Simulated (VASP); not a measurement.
# HfO2 (Fm-3m) in VASP: band structure with HSE06

Aim: the band structure of HfO2 with HSE06.

All numbers are computed with VASP 6.6.1; they aren't measurements. Logs are shortened: lines on timing, memory, paths and dates and some standing lists are left out, and cuts for length are marked.

### 1 Starting point

The structure is cubic, space group Fm-3m (No. 225). The conventional cell has a = 5.019 Å, b = 5.019 Å, c = 5.019 Å, α = 90.00°, β = 90.00°, γ = 90.00°. Around Hf (site symmetry m-3m) lie 8 O at 2.17 Å. O (site symmetry -43m) has 4 Hf at 2.17 Å as nearest neighbours.

Measurements of this composition are mostly on another form, of space group No. 14.

### 2 Band structure, HSE06

POSCAR reads:

```
HfO2
1.0
    0.0000000000      2.5093900000      2.5093900000
    2.5093900000      0.0000000000      2.5093900000
    2.5093900000      2.5093900000      0.0000000000
Hf O
1 2
Direct
    0.0000000000      0.0000000000      0.0000000000
    0.7500000000      0.7500000000      0.7500000000
    0.2500000000      0.2500000000      0.2500000000
```

INCAR.step1 reads:

```
PREC = Accurate
ENCUT = 520
EDIFF = 1E-5
ISMEAR = 0
SIGMA = 0.02
LREAL = F
LASPH = T
NELM = 80
ALGO = Normal
ISIF = 2
LWAVE = T
LCHARG = F
LMAXMIX = 4
NBANDS = 18
GGA = PE
```

INCAR.step2 reads:

```
PREC = Accurate
ENCUT = 520
EDIFF = 1E-6
ISMEAR = 0
SIGMA = 0.02
LREAL = F
LASPH = T
NELM = 80
ALGO = Normal
ISIF = 2
LWAVE = F
LCHARG = F
LMAXMIX = 4
GGA = PE
LHFCALC = T
HFSCREEN = 0.2
PRECFOCK = Fast
NBANDS = 18
ISTART = 1
```

KPOINTS reads:

```
regular mesh
0
Gamma
  6 6 6
```

KPOINTS_OPT reads:

```
path GXWKGLUWLK,UX
12
line-mode
reciprocal
 0.0000000000  0.0000000000  0.0000000000  G
 0.5000000000  0.0000000000  0.5000000000  X

 0.5000000000  0.0000000000  0.5000000000  X
 0.5000000000  0.2500000000  0.7500000000  W

 0.5000000000  0.2500000000  0.7500000000  W
 0.3750000000  0.3750000000  0.7500000000  K

 0.3750000000  0.3750000000  0.7500000000  K
 0.0000000000  0.0000000000  0.0000000000  G

 0.0000000000  0.0000000000  0.0000000000  G
 0.5000000000  0.5000000000  0.5000000000  L

 0.5000000000  0.5000000000  0.5000000000  L
 0.6250000000  0.2500000000  0.6250000000  U

 0.6250000000  0.2500000000  0.6250000000  U
 0.5000000000  0.2500000000  0.7500000000  W

 0.5000000000  0.2500000000  0.7500000000  W
 0.5000000000  0.5000000000  0.5000000000  L

 0.5000000000  0.5000000000  0.5000000000  L
 0.3750000000  0.3750000000  0.7500000000  K

 0.6250000000  0.2500000000  0.6250000000  U
 0.5000000000  0.0000000000  0.5000000000  X
```

Potentials or basis: VASP PAW PBE potentials, release 64 (Hf_pv, O).

Launch:

```console
$ cat potpaw_PBE.64/Hf_pv/POTCAR potpaw_PBE.64/O/POTCAR > POTCAR
$ cp INCAR.step1 INCAR
$ mpirun -np 1 vasp_std > vasp.out
$ cp INCAR.step2 INCAR
$ mpirun -np 1 vasp_std > vasp.out
```

OUTCAR:

```text
PREC = Accurate
   ENCUT = 520
   EDIFF = 1E-6
   ISMEAR = 0
   LREAL = F
   LASPH = T
   NELM = 80
   ISIF = 2
   GGA = PE
   LHFCALC = T
   HFSCREEN = 0.2
   PRECFOCK = Fast
   ISTART = 1

 ion  position               nearest neighbor table
   1  0.000  0.000  0.000-   2 2.17   2 2.17   2 2.17   2 2.17   3 2.17   3 2.17   3 2.17   3 2.17

   2  0.750  0.750  0.750-   1 2.17   1 2.17   1 2.17   1 2.17
   3  0.250  0.250  0.250-   1 2.17   1 2.17   1 2.17   1 2.17

  LATTYP: Found a face centered cubic cell.
 ALAT       =     5.0187800000

  Lattice vectors:

 A1 = (   0.0000000000,   2.5093900000,   2.5093900000)
 A2 = (   2.5093900000,   0.0000000000,   2.5093900000)
 A3 = (   2.5093900000,   2.5093900000,   0.0000000000)

Analysis of symmetry for initial positions (statically):
=====================================================================
 Subroutine PRICEL returns:
 Original cell was already a primitive cell.

 Routine SETGRP: Setting up the symmetry group for a
 face centered cubic supercell.

 Subroutine GETGRP returns: Found 48 space group operations
 (whereof 48 operations were pure point group operations)
 out of a pool of 48 trial point group operations.

The static configuration has the point symmetry O_h .

Analysis of symmetry for dynamics (positions and initial velocities):
=====================================================================
 Subroutine PRICEL returns:
 Original cell was already a primitive cell.

 Routine SETGRP: Setting up the symmetry group for a
 face centered cubic supercell.

 Subroutine GETGRP returns: Found 48 space group operations
 (whereof 48 operations were pure point group operations)
 out of a pool of 48 trial point group operations.

The dynamic configuration has the point symmetry O_h .

 Subroutine INISYM returns: Found 48 space group operations
 (whereof 48 operations are pure point group operations),
 and found     1 'primitive' translations

----------------------------------------------------------------------------------------

[... 87 lines left out ...]
   EDIFFG = 0.1E-04   stopping-criterion for IOM
   NSW    =      0    number of steps for IOM
   IBRION =     -1    ionic relax: 0-MD 1-quasi-New 2-CG
   NFREE  =      0    steps in history (QN), initial steepest desc. (CG)
   ISIF   =      2    stress and relaxation
   ISYM   =      3    0-nonsym 1-usesym 2-fastsym
   POTIM  = 0.5000    time-step for ionic-motion
   TEBEG  =    0.0;   TEEND  =   0.0 temperature during run
   PSTRESS=    0.0 pullay stress
   NELECT =      22.0000    total number of electrons
   NUPDOWN=      -1.0000    fix difference up-down
   EMIN   =  10.00;   EMAX   =-10.00  energy-range for DOS
   EFERMI =   0.00;   METHOD = LEGACY
   ISMEAR =     0;   SIGMA  =   0.02  broadening in eV -4-tet -1-fermi 0-gaus
   EFERMI_NEDOS =   21; number of points for ismear=-14 and -15
   IALGO  =     38    algorithm
   IMIX   =      1    mixing-type and parameters
     AMIX     =   0.40;   BMIX     =  1.00
     AMIX_MAG =   1.60;   BMIX_MAG =  1.00
  volume/ion in A,a.u.               =      10.53        71.09
  Fermi-wavevector in a.u.,A,eV,Ry     =   1.450900  2.741804 28.641782  2.105112
  Thomas-Fermi vector in A             =   2.568459
   LORBIT       =      0    0 simple, 1 ext, 2 COOP (PROOUT), +10 PAW based schemes
   GGA     = PE    functional components
   LHFCALC =     T    Hartree Fock is set to
   PRECFOCK=fast      Normal, Fast or Accurate (Low or Medium for compatibility)
   ENCUT4O =  -1.0   cutoff for four orbital integrals eV
   NKREDX  =     1    reduce k-point grid by
   NKREDY  =     1    reduce k-point grid by
   NKREDZ  =     1    reduce k-point grid by
   AEXX    =    0.2500 exact exchange contribution
   HFSCREEN=    0.2000 screening length (either q_TF or 0.3 A-1)
   HFSCREENC=   0.2000 screening length for correlation (either q_TF or 0.3 A-1)
   ENCUTFOCK=  -1.0 apply spherical cutoff to Coloumb kernel
   IVDW    =     0    specifies the selected vdW correction
   LEPSILON=     F    determine dielectric tensor
   LRPA    =     F    only Hartree local field effects (RPA)
 non-spin polarized calculation
 Gauss-broadening in eV      SIGMA  =   0.02
  energy-cutoff  :      520.00
  volume of cell :       31.60
 maximum number of plane-waves:       869
 NGX is ok and might be reduce to    28
  NGX = 16; NGY = 16; NGZ = 16

 number of electron      21.9999997 magnetization

 Free energy of the ion-electron system (eV)
  ---------------------------------------------------
  ext. energy  EPLUGINS =         0.00000000
  ---------------------------------------------------
  free energy    TOTEN  =       -36.34537106 eV

  energy without entropy =      -36.34537106  energy(sigma->0) =      -36.34537106

 E-fermi :   3.6870     XC(G=0):  -9.8118

 val. band max:        3.4768830193   @ k =   0.5000   0.5000   0.0000
 cond. band min:       8.9391076320   @ k =   0.5000   0.5000   0.0000
 fundamental gap:      5.4622246127
 Fermi energy:         3.6869810999

 k-point     1 :       0.0000    0.0000    0.0000
  band No.  band energies     occupation
      1     -27.5762      2.00000
      2     -27.5762      2.00000
      3     -27.5762      2.00000
      4     -17.1770      2.00000
      5     -13.8141      2.00000
      6      -2.5114      2.00000
[... 313 lines left out ...]
      5     -14.7936      2.00000
      6      -3.0108      2.00000
[... 10 lines left out ...]
     17      18.6462      0.00000
     18      19.2924      0.00000

------------------------ aborting loop because EDIFF is reached ----------------------------------------

  FORCE on cell =-STRESS in cart. coord.  units (eV):
  Direction    XX          YY          ZZ          XY          YZ          ZX
  --------------------------------------------------------------------------------------
  -------------------------------------------------------------------------------------
  Total        0.2104903      0.2104903      0.2104903     -0.0000000     -0.0000000      0.0000000
  in kB       10.6710750     10.6710750     10.6710750     -0.0000000     -0.0000000      0.0000000
  external PRESSURE =      10.6710750 kB  Pullay stress =       0.0000000 kB

 VOLUME and BASIS-vectors are now :
 -----------------------------------------------------------------------------
  energy-cutoff  :      520.00
  volume of cell :       31.60
      direct lattice vectors                 reciprocal lattice vectors
     0.000000000  2.509390000  2.509390000    -0.199251611  0.199251611  0.199251611
     2.509390000  0.000000000  2.509390000     0.199251611 -0.199251611  0.199251611
     2.509390000  2.509390000  0.000000000     0.199251611  0.199251611 -0.199251611

 POSITION                                       TOTAL-FORCE (eV/Angst)
 -----------------------------------------------------------------------------------
      0.00000      0.00000      0.00000        -0.000000      0.000000      0.000000
      3.76408      3.76408      3.76408        -0.000000     -0.000000     -0.000000
      1.25469      1.25469      1.25469         0.000000      0.000000      0.000000
 -----------------------------------------------------------------------------------
    total drift:                               -0.000000     -0.000000     -0.000000

  FREE ENERGIE OF THE ION-ELECTRON SYSTEM (eV)
  ---------------------------------------------------
  free  energy   TOTEN  =       -36.3453710558 eV

  energy  without entropy=      -36.3453710558  energy(sigma->0) =      -36.34537106
```

Wall time 65 min (1 thread of Intel Xeon 6975P-C (Granite Rapids), shared host); peak memory 0.33 GiB.

What came out:

```
Free energy             : -36.3454 eV
Pressure                : 1.1 GPa
Band gap on the k mesh  : 5.46 eV, direct
Band gap along the path : 5.46 eV, direct
```

Levels at the corners of the path, in eV from the valence-band top:
```
point  band 7  band 8  band 9  band 10  band 11  band 12  band 13  band 14  band 15  band 16
    Γ   -5.99   -5.99   -0.68    -0.68    -0.68     5.58     5.58     7.70    12.82    12.82
    X   -3.86   -3.86   -1.70    -1.70     0.00     5.46     7.46     8.62    10.21    10.21
    X   -3.86   -3.86   -1.70    -1.70     0.00     5.46     7.46     8.62    10.21    10.21
    W   -5.56   -2.86   -2.86    -1.54    -0.24     6.59     7.06     9.06     9.06    10.38
    W   -5.56   -2.86   -2.86    -1.54    -0.24     6.59     7.06     9.06     9.06    10.38
    K   -4.46   -3.72   -2.50    -1.46    -0.38     6.04     7.36     8.91     9.55    10.52
    K   -4.46   -3.72   -2.50    -1.46    -0.38     6.04     7.36     8.91     9.55    10.52
    Γ   -5.99   -5.99   -0.68    -0.68    -0.68     5.58     5.58     7.70    12.82    12.82
    Γ   -5.99   -5.99   -0.68    -0.68    -0.68     5.58     5.58     7.70    12.82    12.82
    L   -4.80   -3.35   -3.02    -2.05    -2.05     6.40     6.40     9.00    10.84    11.63
    L   -4.80   -3.35   -3.02    -2.05    -2.05     6.40     6.40     9.00    10.84    11.63
    U   -4.46   -3.72   -2.50    -1.46    -0.38     6.04     7.36     8.91     9.55    10.52
    U   -4.46   -3.72   -2.50    -1.46    -0.38     6.04     7.36     8.91     9.55    10.52
    W   -5.56   -2.86   -2.86    -1.54    -0.24     6.59     7.06     9.06     9.06    10.38
    W   -5.56   -2.86   -2.86    -1.54    -0.24     6.59     7.06     9.06     9.06    10.38
    L   -4.80   -3.35   -3.02    -2.05    -2.05     6.40     6.40     9.00    10.84    11.63
    L   -4.80   -3.35   -3.02    -2.05    -2.05     6.40     6.40     9.00    10.84    11.63
    K   -4.46   -3.72   -2.50    -1.46    -0.38     6.04     7.36     8.91     9.55    10.52
    U   -4.46   -3.72   -2.50    -1.46    -0.38     6.04     7.36     8.91     9.55    10.52
    X   -3.86   -3.86   -1.70    -1.70     0.00     5.46     7.46     8.62    10.21    10.21
```

Caveat: the PAW data sets were made with another functional, which shifts forces and pressure a little; spin-orbit coupling is left out, which moves the levels of the heavy elements.
